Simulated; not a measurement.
Runs of the program on Si. It takes space group P6/mmm (No. 191, hexagonal). Conventional cell: a = 2.621 Å, b = 2.621 Å, c = 2.466 Å, α = 90.00°, β = 90.00°, γ = 120.00°. Around Si (site symmetry 6/mmm) lie 8 Si at 2.47 to 2.62 Å. This isn't the form of Si at room conditions, which is diamond.

| task | level | cell | smearing | points for each segment of the path | gap on the mesh (eV) | pressure (GPa) | relaxed volume (Å³/atom) |
| --- | --- | --- | --- | --- | --- | --- | --- |
| band structure | RPBE | as given | fermi-dirac 0.05 eV | 14 | none | 4.6 | - |
| single point | PBE | as given | gaussian 0.016 eV | - | none | 3.1 | - |
| single point | PBE | as given | gaussian 0.024 eV | - | none | 3.1 | - |
| band structure | BLYP | as given | fermi-dirac 0.05 eV | 14 | none | 10.3 | - |
| relaxation of cell and atoms | PBE+D3(BJ) | relaxed | fermi-dirac 0.05 eV | - | none | 0.0 | (a) |
| single point | PBE | as given | gaussian 0.023 eV | - | none | 3.1 | - |
| relaxation of cell and atoms | PBEsol | relaxed | fermi-dirac 0.05 eV | - | none | 0.0 | 14.72 |
| single point | PBE | as given | gaussian 0.027 eV | - | none | 3.1 | - |
| single point | PBE | as given | gaussian 0.026 eV | - | none | 3.1 | - |
| single point | PBE | as given | gaussian 0.017 eV | - | none | 3.1 | - |
| single point | PBE | as given | gaussian 0.028 eV | - | none | 3.1 | - |
| single point | PBE | as given | gaussian 0.015 eV | - | none | 3.1 | - |

Alike in all rows: potentials or basis built-in PAW; no spin polarisation; k mesh 12 × 12 × 11; cutoff (eV) 420.

Q: Fill in the values left out.

A: (a) 14.45.

Caveats: the PAW data sets come from PBE, with cores solved anew for the run's functional, which leaves a small shift of forces and pressure (some runs); the plane-wave basis is chosen anew once the cell has moved, so the energies of steps on either side of that aren't comparable (some runs); pairwise dispersion overbinds metals, which lowers pressure and volume (some runs).

A gap of «none» marks a metal or a gap under the smearing width.

Wall-clock times: PBE single point (8 runs), 0.45 to 0.53 s each; RPBE band structure, 0.95 s; BLYP band structure, 1 s; PBE+D3(BJ) cell relaxation, 2.5 s; PBEsol cell relaxation, 2.7 s. They ran on 2 threads of Arm Neoverse V1 or Arm Neoverse V2. Launch command: `dft run input.yaml --threads 2 --pin off --max-ram 5632MiB --backend cpu --events-out ev --progress --plain --runs-dir out`. Each time covers all that its run computed. The hosts were shared with other jobs. The program was a development build.
